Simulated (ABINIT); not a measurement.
LuC2:

```
Lu C
1.0
    -1.78296    1.78296    3.02895
     1.78296   -1.78296    3.02895
     1.78296    1.78296   -3.02895
Lu C
1 2
Direct
  0.00000 0.00000 0.00000
  0.39206 0.39206 0.00000
  0.60794 0.60794 0.00000
```

The cell comes from a database or a generator and needn't be the stable form of this composition.

- Program: ABINIT 10.8.3 (patched build)
- Task: single point
- Functional: PBE
- Potentials or basis: JTH PAW PBE v2.0
- Cutoff: 626 eV
- k mesh: 10 × 10 × 10
- Occupations: fermi-dirac, width 0.05 eV
- Spin: no spin polarisation

On this cell: pressure 1.1 GPa; largest force 0.039 eV/Å; band gap on the k mesh none (metal or under the smearing width).

The same run follows on a disturbed copy (atoms moved at random, drawn with an rms of 0.05 Å):

```
CELL_PARAMETERS angstrom
-1.78296 1.78296 3.02895
1.78296 -1.78296 3.02895
1.78296 1.78296 -3.02895
ATOMIC_POSITIONS crystal
Lu 0.99358 0.98960 0.98541
C 0.38057 0.37623 0.98718
C 0.59701 0.61683 0.00392
```

Question: What changes?

Answer: The energy (extrapolated to zero smearing) moves by +15.2 meV/atom; pressure -0.8 GPa; largest force 1.690 eV/Å; band gap on the k mesh none (metal or under the smearing width).

Forces on the atoms (eV/Å):
```
Lu   0.302 -0.023 -0.298
C    0.288 -0.071  1.664
C   -0.590  0.095 -1.366
```

Stress tensor (GPa, compression positive):
```
 1.50 -0.07  0.05
-0.07  1.69  0.00
 0.05  0.00 -5.69
```

Caveats: the atomic spheres overlap.

Of two timed runs behind this (PBE single point; inputs of 3 atoms), the shorter took 7.4 min of wall time and the longer 30 min, on one thread of Arm Neoverse V1. Launch command: `abinit run.abi > log 2>&1`. The hosts were shared, so the times are rough.
